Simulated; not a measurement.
Calculated ¹⁷O NMR of the central transition for LiTi₃NbP₆O₂₄

Cell: a computed structure from the Materials Project (it need not be an observed phase).

Space group R3:H (No. 146); a = 8.6687, c = 21.9806 Å, γ = 120.00°.

| site | Wyckoff | site symmetry | x | y | z |
| --- | --- | --- | --- | --- | --- |
| Li | 3a | 3. | 0.0000 | 0.0000 | 0.0054 |
| Ti2 | 3a | 3. | 0.0000 | 0.0000 | 0.1452 |
| Ti3 | 3a | 3. | 0.0000 | 0.0000 | 0.3603 |
| Ti4 | 3a | 3. | 0.0000 | 0.0000 | 0.6403 |
| Nb | 3a | 3. | 0.0000 | 0.0000 | 0.8562 |
| P6 | 9b | 1 | 0.6206 | 0.6633 | 0.4140 |
| P9 | 9b | 1 | 0.6700 | 0.0525 | 0.5849 |
| O12 | 9b | 1 | 0.8310 | 0.0266 | 0.3077 |
| O14 | 9b | 1 | 0.6406 | 0.4966 | 0.4201 |
| O16 | 9b | 1 | 0.8047 | 0.8313 | 0.4093 |
| O17 | 9b | 1 | 0.5308 | 0.6863 | 0.4726 |
| O21 | 9b | 1 | 0.6880 | 0.1595 | 0.5265 |
| O22 | 9b | 1 | 0.5013 | 0.8617 | 0.5795 |
| O27 | 9b | 1 | 0.8333 | 0.0298 | 0.5906 |
| O32 | 9b | 1 | 0.8027 | 0.8304 | 0.6925 |

One atom of each set is listed; the run and its k-mesh use a cell of 35 atoms with edges of 8.87, 8.87, 8.87 Å.

Level of theory: DFT, r2SCAN, plane waves and PAW, scalar-relativistic, 500 eV cutoff, Γ-centred 3×3×3 k-points, Fermi–Dirac smearing 0.02 eV.

¹⁷O has I = 5/2 and Q = -25.58 mb (Pyykkö 2018); at 23.5 T its Larmor frequency is ν₀ = 135.7 MHz. Only the quadrupole interaction is simulated: positions count from each site's isotropic chemical shift, and J coupling is left out, as are shift anisotropy and dipolar coupling, which fast spinning averages.

(1) Give C_Q, η, the quadrupolar product P_Q = |C_Q|(1 + η²/3)^½, the second-order isotropic shift and the breadth of the pattern (fast magic-angle spinning) for each O site.

## Answers

(1) 

```tsv
site	first shell	C_Q (MHz)	η	P_Q (MHz)	δ_QIS (ppm)	breadth (kHz)
O12	1 P at 1.52 Å, 1 Ti at 1.97 Å, angle 157°	-6.24	0.07	6.25	-12.7	3.78
O14	1 P at 1.55 Å, 1 Ti at 2.01 Å, angle 145°; also 1 Li at 2.36 Å	-6.16	0.35	6.29	-12.9	4.03
O16	1 P at 1.53 Å, 1 Ti at 1.92 Å, angle 150°	-6.10	0.11	6.11	-12.2	3.66
O17	1 P at 1.57 Å, 1 Nb at 1.97 Å, angle 156°	-6.02	0.01	6.02	-11.8	3.45
O21	1 P at 1.55 Å, 1 Ti at 1.92 Å, angle 155°	-6.24	0.02	6.24	-12.7	3.72
O22	1 P at 1.57 Å, 1 Nb at 2.02 Å, angle 146°; also 1 Li at 2.58 Å	-6.00	0.25	6.07	-12.0	3.71
O27	1 P at 1.53 Å, 1 Ti at 1.93 Å, angle 150°	-6.08	0.07	6.09	-12.1	3.59
O32	1 P at 1.52 Å, 1 Ti at 1.97 Å, angle 159°	-6.25	0.09	6.26	-12.8	3.81
```

δ_QIS = −(ν_Q²/30ν₀²)[I(I+1) − 3/4](1 + η²/3) × 10⁶ ppm with ν_Q = 3|C_Q|/[2I(2I−1)]; it falls as 1/B₀² in ppm, and the breadth as 1/B₀ in kHz.

At O12, O14, O16, O17, O21 and O22 and others V_zz points along the shorter of its two bonds, to P (within 7°) in each case.

At this cell the r2SCAN pressure is -5 GPa, so with r2SCAN the cell would shrink if it were relaxed. The entry's cell may itself be off. The largest force is 0.5 eV/Å, so the atoms aren't at the calculated equilibrium and relaxing them would move these values. Without spin–orbit coupling (the program notes it for Nb) the gradients can shift by some per cent, and by up to a factor of two, as the program warns.

The run behind this (35 atoms in its input) took 3.1 min of wall time on one thread of Arm Neoverse V2. The command was `dft run input.yaml --threads 1 --pin off --max-ram 2560MiB --backend cpu --events-out ev --progress --plain --runs-dir out`. The host was shared with other jobs. The program was a development build.
